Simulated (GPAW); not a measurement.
# HfPbO3 (Pm-3m) in GPAW: convergence with plane-wave cutoff (eV)

Aim: find how far plane-wave cutoff (eV) must go before the results for HfPbO3 settle, at LDA. This setting moves, with any that are tied to it; all else stays.

Everything below comes from runs of GPAW 26.7.0. Logs are shortened: lines on timing, memory, paths and dates and some standing lists are left out, and cuts for length are marked. The log counts tension as positive stress, the text compression.

### 1 The crystal as given

The structure is cubic, space group Pm-3m (No. 221). The conventional cell has a = 4.155 Å, b = 4.155 Å, c = 4.155 Å, α = 90.00°, β = 90.00°, γ = 90.00°. Pb (site symmetry m-3m) has 12 O at 2.94 Å as nearest neighbours. Around Hf (site symmetry m-3m) lie 6 O at 2.08 Å. Around O (site symmetry 4/mmm) lie 2 Hf at 2.08 Å.

The cell comes from a database or a generator and needn't be the stable form of this composition.

### 2 With plane-wave cutoff (eV) 300

run.py reads:

```python
from ase import Atoms
from ase.dft.bandgap import bandgap
from ase.io import write
from ase.units import GPa
from gpaw import GPAW, PW

atoms = Atoms(['Pb', 'Hf', 'O', 'O', 'O'],
              cell=[[4.155481, 0.0, 0.0],
                    [0.0, 4.155481, 0.0],
                    [0.0, 0.0, 4.155481]],
              scaled_positions=[[0.0, 0.0, 0.0],
                                [0.5, 0.5, 0.5],
                                [0.5, 0.5, 0.0],
                                [0.5, 0.0, 0.5],
                                [0.0, 0.5, 0.5]],
              pbc=True)

calc = GPAW(mode=PW(300),
            xc='LDA',
            kpts={'size': (5, 5, 5), 'gamma': True},
            occupations={'name': 'fermi-dirac', 'width': 0.05},
            nbands=38,
            convergence={'density': 1e-05, 'energy': 1e-05},
            maxiter=100,
            txt='gpaw.txt')
atoms.calc = calc
energy = atoms.get_potential_energy()
forces = atoms.get_forces()
stress = atoms.get_stress()
calc.write('gs.gpw')
write('result.traj', atoms)
print(f'Energy: {energy:.6f} eV')
print('Forces (eV/A):')
print(forces.round(4))
print('Stress (GPa):', (stress / GPa).round(3))
print('Fermi level:', round(calc.get_fermi_level(), 4), 'eV')
print(f'Gap: {bandgap(calc)[0]:.4f} eV, direct: {bandgap(calc, direct=True)[0]:.4f} eV')
```

Potentials or basis: the program's PAW data sets (release 1.2.1) made for this functional, pw.

The run is started by

```
$ OMP_NUM_THREADS=1 python run.py
```

It took 8.1 s on 1 thread of AMD EPYC 7B13 (Zen 3), shared host; peak memory 0.15 GiB.

Results:

```
Free energy            : -21.2946 eV
Pressure               : -133.1 GPa
Band gap on the k mesh : 2.53 eV, indirect (least direct gap 2.84 eV)
```

### 3 With plane-wave cutoff (eV) 350

Changes to run.py since step 2:

```diff
@@ -17,3 +17,3 @@
 
-calc = GPAW(mode=PW(300),
+calc = GPAW(mode=PW(350),
             xc='LDA',
```

Potentials or basis: the program's PAW data sets (release 1.2.1) made for this functional, pw.

The run is started by

```
$ OMP_NUM_THREADS=1 python run.py
```

It took 8.4 s on 1 thread of AMD EPYC 7B13 (Zen 3), shared host; peak memory 0.15 GiB.

What came out:

| Item | Value |
| --- | --- |
| Free energy | -31.9983 eV |
| Pressure | -88.9 GPa |
| Band gap on the k mesh | 2.75 eV, indirect (least direct gap 2.96 eV) |

### 4 With plane-wave cutoff (eV) 400

Changes to run.py since step 3:

```diff
@@ -17,3 +17,3 @@
 
-calc = GPAW(mode=PW(350),
+calc = GPAW(mode=PW(400),
             xc='LDA',
```

The run is started by

```
$ OMP_NUM_THREADS=1 python run.py
```

It took 8 s on 1 thread of AMD EPYC 7B13 (Zen 3), shared host; peak memory 0.15 GiB.

What came out:

| Quantity | Value |
| --- | --- |
| Free energy | -37.6432 eV |
| Pressure | -57.3 GPa |
| Band gap on the k mesh | 2.76 eV, indirect (least direct gap 2.98 eV) |

### 5 With plane-wave cutoff (eV) 500

Changes to run.py since step 4:

```diff
@@ -17,3 +17,3 @@
 
-calc = GPAW(mode=PW(400),
+calc = GPAW(mode=PW(500),
             xc='LDA',
```

The run is started by

```
$ OMP_NUM_THREADS=1 python run.py
```

Run time: 13 s. Hardware: 1 thread of AMD EPYC 7B13 (Zen 3), shared host; peak memory 0.17 GiB.

What came out:

- Free energy: -42.1124 eV
- Pressure: -24.0 GPa
- Band gap on the k mesh: 2.80 eV, indirect (least direct gap 3.02 eV)

### 6 With plane-wave cutoff (eV) 600

Changes to run.py since step 5:

```diff
@@ -17,3 +17,3 @@
 
-calc = GPAW(mode=PW(500),
+calc = GPAW(mode=PW(600),
             xc='LDA',
```

Potentials or basis: the program's PAW data sets (release 1.2.1) made for this functional, pw.

The run is started by

```
$ OMP_NUM_THREADS=1 python run.py
```

Run time: 13 s. Hardware: 1 thread of AMD EPYC 7B13 (Zen 3), shared host; peak memory 0.18 GiB.

Results (log left out):

- Free energy: -43.1615 eV
- Pressure: -13.0 GPa
- Band gap on the k mesh: 2.81 eV, indirect (least direct gap 3.02 eV)

### 7 With plane-wave cutoff (eV) 700

Changes to run.py since step 6:

```diff
@@ -17,3 +17,3 @@
 
-calc = GPAW(mode=PW(600),
+calc = GPAW(mode=PW(700),
             xc='LDA',
```

The run is started by

```
$ OMP_NUM_THREADS=1 python run.py
```

Wall time 19 s (1 thread of AMD EPYC 7B13 (Zen 3), shared host); peak memory 0.2 GiB.

Results (log left out):

| Quantity | Value |
| --- | --- |
| Free energy | -43.3811 eV |
| Pressure | -9.9 GPa |
| Band gap on the k mesh | 2.81 eV, indirect (least direct gap 3.02 eV) |

### 8 With plane-wave cutoff (eV) 800

Changes to run.py since step 7:

```diff
@@ -17,3 +17,3 @@
 
-calc = GPAW(mode=PW(700),
+calc = GPAW(mode=PW(800),
             xc='LDA',
```

The run is started by

```
$ OMP_NUM_THREADS=1 python run.py
```

Run time: 19 s. Hardware: 1 thread of AMD EPYC 7B13 (Zen 3), shared host; peak memory 0.21 GiB.

The run converged. Its results:

```yaml
Free_energy: -43.4166 eV
Pressure: -9.1 GPa
Band_gap_on_the_k_mesh: 2.81 eV, indirect (least direct gap 3.02 eV)
```

### 9 With plane-wave cutoff (eV) 1000

Changes to run.py since step 8:

```diff
@@ -17,3 +17,3 @@
 
-calc = GPAW(mode=PW(800),
+calc = GPAW(mode=PW(1000),
             xc='LDA',
```

Potentials or basis: the program's PAW data sets (release 1.2.1) made for this functional, pw.

The run is started by

```
$ OMP_NUM_THREADS=1 python run.py
```

It took 22 s on 1 thread of AMD EPYC 7B13 (Zen 3), shared host; peak memory 0.25 GiB.

It converged, with:

* Free energy: -43.4213 eV
* Pressure: -9.0 GPa
* Band gap on the k mesh: 2.81 eV, indirect (least direct gap 3.02 eV)

### 10 With plane-wave cutoff (eV) 1200

Changes to run.py since step 9:

```diff
@@ -17,3 +17,3 @@
 
-calc = GPAW(mode=PW(1000),
+calc = GPAW(mode=PW(1200),
             xc='LDA',
```

Potentials or basis: the program's PAW data sets (release 1.2.1) made for this functional, pw.

The run is started by

```
$ OMP_NUM_THREADS=1 python run.py
```

gpaw.txt:

```text
__  _  _
 | _ |_)|_||  |
 |__||  | ||/\| - 26.7.0

Input parameters:
  mode=PW(ecut=1200.0),
  convergence={'density': 1e-05, 'energy': 1e-05},
  kpts=MonkhorstPack(size=(5, 5, 5), gamma=True),
  maxiter=100,
  nbands=38,
  occupations=Occupations(name='fermi-dirac', width=0.05),
  xc=XC(name='LDA')

Diagonalizing LCAO Hamiltonian
Converting LCAO to pw mode
    .---------.
   /|         |
  / |         |
 *  |         |
 |O |  Hf     |
 |  .---------.
 | /  O      /
 |/    O    /
 Pb--------*

Atoms  # Å, Bohr magnetons
|   | symbol |        x |        y |        z |    initial magnetic moments |
|---|--------|----------|----------|----------|-----------------------------|
| 0 |     Pb | 0.000000 | 0.000000 | 0.000000 | ( 0.0000,  0.0000,  0.0000) |
| 1 |     Hf | 2.077740 | 2.077740 | 2.077740 | ( 0.0000,  0.0000,  0.0000) |
| 2 |      O | 2.077740 | 2.077740 | 0.000000 | ( 0.0000,  0.0000,  0.0000) |
| 3 |      O | 2.077740 | 0.000000 | 2.077740 | ( 0.0000,  0.0000,  0.0000) |
| 4 |      O | 0.000000 | 2.077740 | 2.077740 | ( 0.0000,  0.0000,  0.0000) |

Unit cell  # Å
| periodic |        x |        y |        z |  lengths |    angles |
|----------|----------|----------|----------|----------|-----------|
|      yes | 4.155481 | 0.000000 | 0.000000 | 4.155481 | 90.000000 |
|      yes | 0.000000 | 4.155481 | 0.000000 | 4.155481 | 90.000000 |
|      yes | 0.000000 | 0.000000 | 4.155481 | 4.155481 | 90.000000 |

Number of symmetries: 48
Symmetry operations  # r_c * U_cc + t_c -> r_c
|    | kind |            matrix            |
|----|------|------------------------------|
|  0 |  E   |  1, 0, 0,  0, 1, 0,  0, 0, 1 |
|  1 |  σ   |  1, 0, 0,  0, 1, 0,  0, 0,-1 |
|  2 |  σ   |  1, 0, 0,  0, 0, 1,  0, 1, 0 |
|  3 |  C4  |  1, 0, 0,  0, 0, 1,  0,-1, 0 |
|  4 |  C4  |  1, 0, 0,  0, 0,-1,  0, 1, 0 |
|  5 |  σ   |  1, 0, 0,  0, 0,-1,  0,-1, 0 |
|  6 |  σ   |  1, 0, 0,  0,-1, 0,  0, 0, 1 |
|  7 |  C2  |  1, 0, 0,  0,-1, 0,  0, 0,-1 |
|  8 |  σ   |  0, 1, 0,  1, 0, 0,  0, 0, 1 |
|  9 |  C2  |  0, 1, 0,  1, 0, 0,  0, 0,-1 |
| 10 |  C3  |  0, 1, 0,  0, 0, 1,  1, 0, 0 |
| 11 |  S6  |  0, 1, 0,  0, 0, 1, -1, 0, 0 |
| 12 |  S6  |  0, 1, 0,  0, 0,-1,  1, 0, 0 |
| 13 |  C3  |  0, 1, 0,  0, 0,-1, -1, 0, 0 |
| 14 |  C4  |  0, 1, 0, -1, 0, 0,  0, 0, 1 |
| 15 |  S4  |  0, 1, 0, -1, 0, 0,  0, 0,-1 |
| 16 |  C3  |  0, 0, 1,  1, 0, 0,  0, 1, 0 |
| 17 |  S6  |  0, 0, 1,  1, 0, 0,  0,-1, 0 |
| 18 |  σ   |  0, 0, 1,  0, 1, 0,  1, 0, 0 |
| 19 |  C4  |  0, 0, 1,  0, 1, 0, -1, 0, 0 |
| 20 |  C2  |  0, 0, 1,  0,-1, 0,  1, 0, 0 |
| 21 |  S4  |  0, 0, 1,  0,-1, 0, -1, 0, 0 |
| 22 |  S6  |  0, 0, 1, -1, 0, 0,  0, 1, 0 |
| 23 |  C3  |  0, 0, 1, -1, 0, 0,  0,-1, 0 |
| 24 |  S6  |  0, 0,-1,  1, 0, 0,  0, 1, 0 |
| 25 |  C3  |  0, 0,-1,  1, 0, 0,  0,-1, 0 |
| 26 |  C4  |  0, 0,-1,  0, 1, 0,  1, 0, 0 |
| 27 |  σ   |  0, 0,-1,  0, 1, 0, -1, 0, 0 |
| 28 |  S4  |  0, 0,-1,  0,-1, 0,  1, 0, 0 |
| 29 |  C2  |  0, 0,-1,  0,-1, 0, -1, 0, 0 |
| 30 |  C3  |  0, 0,-1, -1, 0, 0,  0, 1, 0 |
| 31 |  S6  |  0, 0,-1, -1, 0, 0,  0,-1, 0 |
| 32 |  C4  |  0,-1, 0,  1, 0, 0,  0, 0, 1 |
| 33 |  S4  |  0,-1, 0,  1, 0, 0,  0, 0,-1 |
| 34 |  S6  |  0,-1, 0,  0, 0, 1,  1, 0, 0 |
| 35 |  C3  |  0,-1, 0,  0, 0, 1, -1, 0, 0 |
| 36 |  C3  |  0,-1, 0,  0, 0,-1,  1, 0, 0 |
| 37 |  S6  |  0,-1, 0,  0, 0,-1, -1, 0, 0 |
| 38 |  σ   |  0,-1, 0, -1, 0, 0,  0, 0, 1 |
| 39 |  C2  |  0,-1, 0, -1, 0, 0,  0, 0,-1 |
| 40 |  σ   | -1, 0, 0,  0, 1, 0,  0, 0, 1 |
| 41 |  C2  | -1, 0, 0,  0, 1, 0,  0, 0,-1 |
| 42 |  C2  | -1, 0, 0,  0, 0, 1,  0, 1, 0 |
| 43 |  S4  | -1, 0, 0,  0, 0, 1,  0,-1, 0 |
| 44 |  S4  | -1, 0, 0,  0, 0,-1,  0, 1, 0 |
| 45 |  C2  | -1, 0, 0,  0, 0,-1,  0,-1, 0 |
| 46 |  C2  | -1, 0, 0,  0,-1, 0,  0, 0, 1 |
| 47 |  i   | -1, 0, 0,  0,-1, 0,  0, 0,-1 |
[... 92 lines left out ...]
    |    d |        |      24.331 |    1.334 |

    Using partial waves for Hf as LCAO basis

  O:
    name:    Oxygen
    Z:       8.0
    valence: 6
    core:    2
    charge:  0.0  # [|e|]
    compensation charges:
      type: gauss
      rc: 0.21  # [Å]
      lmax: 2
    cutoffs:
      filter: 1.17  # [Å]
      core: 0.83  # [Å]
    projectors
    | kind |    occ | energy [eV] | rcut [Å] |
    |------|--------|-------------|----------|
    |   2s |  2.000 |     -23.752 |    0.688 |
    |   2p |  4.000 |      -9.195 |    0.598 |
    |    s |        |       3.459 |    0.688 |
    |    p |        |      18.016 |    0.598 |
    |    d |        |       0.000 |    0.619 |

    Using partial waves for O as LCAO basis

Reference energy: -982695.986324  # eV

eigensolver:
  PPCG
  Converge bands: occupied
  niter=2

density mixing:
  MSR1-Mixer
  Pratt-step length: 0.05
  Maximum mixing coefficient: 0.75
  Old densities: 10
  SVD Regularization: 0.005
  Good broyden scale: 1.0
  Trust region scale: 1.0
  Backstep threshold: 4.0
  History deletion threshold: 6.0
  Fourier metric: weight=20.0, sigma=0.015

occupation numbers:
  Fermi-Dirac:
    width: 0.0500  # eV

poisson solver:
  ecut: 9600.0  # eV

xc functional:
  name: None

convergence criteria:
- Maximum integral of absolute [dens]ity change: 1e-05 electrons / valence electron
- Maximum [total energy] change in last 3 cyles: 1e-05 eV / valence electron
- Maximum integral of absolute [eigenst]ate change: 4e-08 eV^2 / valence electron
maximum number of iterations: 100

SCF iterations
|iter     | |      energy | eigst |  dens |
|---------|-|-------------|-------|-------|
|iter:   1| |  -49.763895 | +0.32 |       |
|iter:   2| |  -47.950873 | -1.36 | -0.87 |
|iter:   3| |  -43.522426 | -0.83 | -0.93 |
|iter:   4| |  -43.451452 | -2.63 | -1.50 |
|iter:   5| |  -43.424141 | -3.24 | -1.74 |
|iter:   6| |  -43.424100 | -4.99 | -2.64 |
|iter:   7| |  -43.424117c| -5.80 | -3.08 |
|iter:   8| |  -43.424117c| -7.37 | -4.16 |
|iter:   9| |  -43.424117c| -7.58c| -4.63 |
|iter:  10| |  -43.424117c| -8.45c| -5.56c|

Converged in 10 steps
Energy contributions relative to reference atoms: (reference = -982695.986324)

Energy contributions:
  Kinetic:          38.857895
  Coulomb:         -45.166980
  Zero:              0.294704
  External:          0.000000
  Xc:              -37.409736
  Entropy:          -0.000000
  Spinorbit:         0.000000
  ----------------------------
  Free energy:     -43.424117
  Extrapolated:    -43.424117

dipole moment: (-29.240221, -29.240221, -29.240221)  # |e|*Ang

Fermi level: 6.801
Eigenvalues  # (at kpt = [0.000, 0.000, 0.000])
| band index |      eig [eV] | occ [0-2] |
|------------|---------------|-----------|
|          0 |       -53.963 |     2.000 |
|        ... |               |           |
|         14 |         3.071 |     2.000 |
|         15 |         3.071 |     2.000 |
|         16 |         4.806 |     2.000 |
|         17 |         4.806 |     2.000 |
|         18 |         4.806 |     2.000 |
|         19 |         5.320 |     2.000 |
[... 8 lines left out ...]
|         28 |        14.070 |     0.000 |
|         29 |        14.070 |     0.000 |
|        ... |               |           |
|         37 |        23.520 |     0.000 |

Gap: 2.812 eV
Transition (v -> c):
  (s=0, k=9, n=21, [0.40, 0.40, 0.40]) -> (s=0, k=4, n=22, [0.40, 0.00, 0.00])
Direct/indirect transitions are different
Direct gap: 3.024 eV
Transition at: (s=0, k=4, n=21, [0.40, 0.00, 0.00])

Forces  # eV/Ang
|        x |        y |        z |
|----------|----------|----------|
| -0.00000 | -0.00000 | -0.00000 |  # Pb   0
|  0.00000 |  0.00000 |  0.00000 |  # Hf   1
| -0.00000 | -0.00000 |  0.00000 |  # O    2
| -0.00000 |  0.00000 |  0.00000 |  # O    3
|  0.00000 | -0.00000 | -0.00000 |  # O    4

Stress tensor  # eV/Ang^3
|        x |        y |        z |
|----------|----------|----------|
| 0.056365 | 0.000000 | 0.000000 |
| 0.000000 | 0.056365 | 0.000000 |
| 0.000000 | 0.000000 | 0.056365 |

# Writing to gs.gpw (mode='')
```

Run time: 37 s. Hardware: 1 thread of AMD EPYC 7B13 (Zen 3), shared host; peak memory 0.29 GiB.

Results:

```yaml
Free_energy: -43.4241 eV
Pressure: -9.0 GPa
Band_gap_on_the_k_mesh: 2.81 eV, indirect (least direct gap 3.02 eV)
```

### 11 Summary

| plane-wave cutoff (eV) | energy less the tightest run, at zero smearing (meV/atom) | pressure (GPa) | gap on the mesh (eV) | SCF cycles | CPU time (s) | peak memory (GiB) |
| --- | --- | --- | --- | --- | --- | --- |
| 300 | 4425.91 | -133.11 | 2.528 | 10 | 8.1 | 0.15 |
| 350 | 2285.16 | -88.90 | 2.746 | 10 | 8.4 | 0.15 |
| 400 | 1156.19 | -57.32 | 2.763 | 10 | 8 | 0.15 |
| 500 | 262.35 | -23.97 | 2.797 | 10 | 13 | 0.17 |
| 600 | 52.53 | -13.01 | 2.811 | 10 | 13 | 0.18 |
| 700 | 8.61 | -9.86 | 2.812 | 10 | 19 | 0.2 |
| 800 | 1.51 | -9.13 | 2.812 | 10 | 19 | 0.21 |
| 1000 | 0.56 | -9.03 | 2.812 | 10 | 22 | 0.25 |
| 1200 | 0.00 | -9.03 | 2.812 | 10 | 37 | 0.29 |

Against the tightest run, the energy stays within 1 meV/atom from 1000 on; the pressure stays within 0.1 GPa from 1000 on; the gap on the mesh stays within 0.01 eV from 600 on. The tightest run that finished is the yardstick and may itself not be fully converged.

Caveats: spin-orbit coupling is left out, which as a rule narrows the gap of such compounds by several tenths of an eV; an odd mesh through Γ misses points on the zone boundary, where band edges often lie.
